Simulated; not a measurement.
# K3ZnH5: field gradients at two levels of theory

Cell: a computed structure from the Materials Project (it need not be an observed phase), atoms as given.

Space group I4/mcm (No. 140); a = 7.4675, c = 11.1121 Å.

```
site  Wyckoff  site symmetry       x       y       z
  K1       8h           m.2m  0.6797  0.1797  0.0000
  K5       4a            422  0.0000  0.0000  0.2500
  Zn       4b           -42m  0.5000  0.0000  0.2500
  H9      16l            ..m  0.6249  0.1249  0.3382
 H17       4c          4/m..  0.0000  0.0000  0.5000
```

One atom of each set is listed; the run and its k-mesh use a cell of 18 atoms with edges of 7.66, 7.66, 7.66 Å.

First run. Level of theory: DFT, PBE, plane waves and PAW, scalar-relativistic, 420 eV cutoff, Γ-centred 5×5×5 k-points, Fermi–Dirac smearing 0.02 eV.

| site | V_zz (10²¹ V/m²) | η |
| --- | --- | --- |
| K1 | -1.41 | 0.18 |
| K5 | -1.55 | 0.00 |
| Zn | -1.02 | 0.00 |
| H9 | 0.76 | 0.02 |

Second run. The same atoms and settings, except that the functional is r2SCAN and the cutoff is 500 eV.

Question: What does the second run give?

Answer: 

| site | V_zz | η | change of V_zz |
| --- | --- | --- | --- |
| K1 | -1.49 | 0.22 | -0.08 |
| K5 | -1.65 | 0.00 | -0.10 |
| Zn | -1.02 | 0.00 | 0.00 |
| H9 | 0.75 | 0.02 | -0.01 |

The largest change of V_zz is on K5, from -1.55 to -1.65. In per cent, |V_zz| changes by +5 to +7 on K, 0 on Zn, -2 on H (all sites that start above 0.5). Sites with |V_zz| of 0.02 or less aren't listed.

For the second run: With these PAW files V_zz is typically within 2 to 3 % of all-electron values, but misses above 10 % occur on Zn.

Cost: of two timed runs behind this (inputs of 18 atoms), the shorter needed 26 s of wall time and the longer 58 s, on one thread of Intel Xeon Platinum 8259CL (Skylake/Cascade Lake). Launch command: `dft run input.yaml --threads 1 --pin off --max-ram 2560MiB --backend cpu --events-out ev --progress --plain --runs-dir out`. The hosts were shared, and the program was a development build.
